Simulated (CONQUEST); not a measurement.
The system is SiS2.

```
S Si
1.0
     5.55923    0.00000    0.00000
     0.00000    5.55923    0.00000
     0.00000    0.00000    8.67396
S Si
8 4
Direct
  0.25000 0.28299 0.37500
  0.75000 0.78299 0.87500
  0.28299 0.75000 0.62500
  0.78299 0.25000 0.12500
  0.21701 0.75000 0.12500
  0.71701 0.25000 0.62500
  0.25000 0.21701 0.87500
  0.75000 0.71701 0.37500
  0.00000 0.00000 0.00000
  0.50000 0.50000 0.50000
  0.00000 0.50000 0.25000
  0.50000 0.00000 0.75000
```

The cell comes from a database or a generator and needn't be the stable form of this composition.

- Program: CONQUEST 1.3
- Task: single point
- Functional: PBEsol
- Potentials or basis: PseudoDojo NC PBEsol, DZP, grid cutoff 120 Ha
- k mesh: 5 × 5 × 3
- Occupations: fermi-dirac, width 0.05 eV
- Spin: no spin polarisation

On this cell: pressure 0.8 GPa; largest force 0.449 eV/Å; band gap on the k mesh 3.05 eV.

The same run follows on a disturbed copy (atoms moved at random, drawn with an rms of 0.05 Å):

```
CELL_PARAMETERS angstrom
5.55923 0.00000 0.00000
0.00000 5.55923 0.00000
0.00000 0.00000 8.67396
ATOMIC_POSITIONS crystal
S 0.24839 0.28330 0.37449
S 0.74839 0.78330 0.87449
S 0.28997 0.74877 0.61707
S 0.78997 0.24877 0.11707
S 0.21931 0.74938 0.12286
S 0.71931 0.24938 0.62286
S 0.24721 0.20603 0.87289
S 0.74721 0.70603 0.37289
Si 0.49752 0.50451 0.50035
Si 0.99752 0.00451 0.00035
Si 0.00040 0.49043 0.25071
Si 0.50040 0.99043 0.75071
```

Q: What does the disturbed cell give?

A: The energy moves by +24.9 meV/atom; pressure 2.3 GPa; largest force 1.718 eV/Å; band gap on the k mesh 3.08 eV.

Forces on the atoms (eV/Å):
```
S    0.382 -0.814  0.290
S    0.382 -0.814  0.290
S   -1.451  0.693  0.605
S   -1.451  0.693  0.605
S   -0.187 -0.194  0.181
S   -0.187 -0.194  0.181
S    0.343  0.929 -0.339
S    0.343  0.929 -0.339
Si   0.649 -1.477 -0.283
Si   0.649 -1.477 -0.283
Si   0.261  0.864 -0.460
Si   0.261  0.864 -0.460
```

Stress tensor (GPa, compression positive):
```
 2.71 -1.34 -0.73
-1.34  2.95  1.18
-0.73  1.18  1.23
```

Caveats: the box holds several primitive cells, so bands are folded and the points are those of the box's own zone; an odd mesh through Γ misses points on the zone boundary, where band edges often lie; the basis of atomic orbitals isn't converged, which shifts pressures, moduli and gaps.

Of two timed runs behind this (PBEsol single point), the shorter took 68 s of wall time and the longer 80 s, on one thread of Intel Xeon Platinum 8488C (Sapphire Rapids). Launch command: `OMP_NUM_THREADS=1 Conquest`. The hosts were shared with other jobs.
